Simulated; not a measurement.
**Relaxing CuNi3**

The calculation used DFT PBE, scalar-relativistic, plane waves, PAW. Cutoff 420 eV, Γ-centred k mesh, Gaussian smearing, collinear spin, first started from parallel moments.

A relaxed cell is given with its space group left out.

```xyz
4
Lattice="-1.7741 1.7741 3.5327 1.7741 -1.7741 3.5327 1.7741 1.7741 -3.5327" Properties=species:S:1:pos:R:3 pbc="T T T"
Cu    0.0000    0.0000    0.0000
Ni    0.0000    1.7741    1.7664
Ni    1.7741    0.0000    1.7664
Ni    0.0000    0.0000    3.5327
```

Energies over the elements count from the elements' standard structures at the same level, with no empirical corrections.

(1) What space group does it have?

(2) How far does it lie from the elements in energy?

(3) Is it a metal?

(4) What net moment does it keep?

Results:

(1) I4/mmm (No. 139). Conventional cell: a = 3.548 Å, c = 7.065 Å. Around Cu lie 12 Ni at 2.50–2.51 Å; around Ni on Wyckoff site d (2 atoms of the primitive cell) lie 4 Cu at 2.50 Å and 8 Ni at 2.50–2.51 Å; around Ni on Wyckoff site b (1 atom of the primitive cell) lie 8 Ni at 2.50 Å and 4 Cu at 2.51 Å.

(2) 0.03 eV/atom.

(3) Yes, bands cross the Fermi level on the 18×18×18 mesh.

(4) 0.40 μB per atom, with site moments up to 0.59 μB.

The final run used a 18×18×18 mesh on its 4-atom cell and 0.10 eV smearing. The k mesh leaves about 4 meV/atom of noise in metals.

Cost: 3 runs of about 6.6 core-minutes in all, on Intel Xeon Platinum 8488C (Sapphire Rapids) (shared hosts).